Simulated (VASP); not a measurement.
The system is YSb.

```
Sb Y
1.0
     0.00000    3.09500    3.09500
     3.09500    0.00000    3.09500
     3.09500    3.09500    0.00000
Sb Y
1 1
Direct
  0.00000 0.00000 0.00000
  0.50000 0.50000 0.50000
```

```yaml
Program: VASP 6.6.1
Task: relaxation of cell and atoms
Functional: BLYP
Potentials_or_basis: VASP PAW PBE potentials, release 64 (Sb, Y_sv)
Cutoff: 600 eV
k_mesh: 8 × 8 × 8
Occupations: fermi-dirac, width 0.05 eV
Spin: no spin polarisation
```

At the start: pressure 3.7 GPa; volume 29.65 Å³/atom.

Where does the relaxation end?

Over 3 steps the energy falls by 20.8 meV/atom and the volume is 31.53 Å³/atom (+6.4 %); space group Fm-3m (No. 225, to 0.05 Å).

Step by step:
| step | energy change (eV) | largest force (eV/Å) | pressure (GPa) | volume (Å³) |
| --- | --- | --- | --- | --- |
| 1 | 0.0000 | 0.0000 | 3.74 | 59.29 |
| 2 | -0.0276 | 0.0000 | -1.86 | 65.43 |
| 3 | -0.0416 | 0.0000 | 0.01 | 63.06 |

Final structure:
```
CELL_PARAMETERS angstrom
0.00000 3.15919 3.15919
3.15919 0.00000 3.15919
3.15919 3.15919 0.00000
ATOMIC_POSITIONS crystal
Sb 0.00000 0.00000 0.00000
Y 0.50000 0.50000 0.50000
```

Caveat: the PAW data sets were made with another functional, which shifts forces and pressure a little.

Run time: the BLYP cell relaxation behind this (2 atoms in its input) took 3.2 min of wall time on one MPI rank of AMD EPYC 9R45 (Zen 5). Command: `mpirun -np 1 vasp_std > vasp.out`. The host was shared with other jobs, which can slow a run.
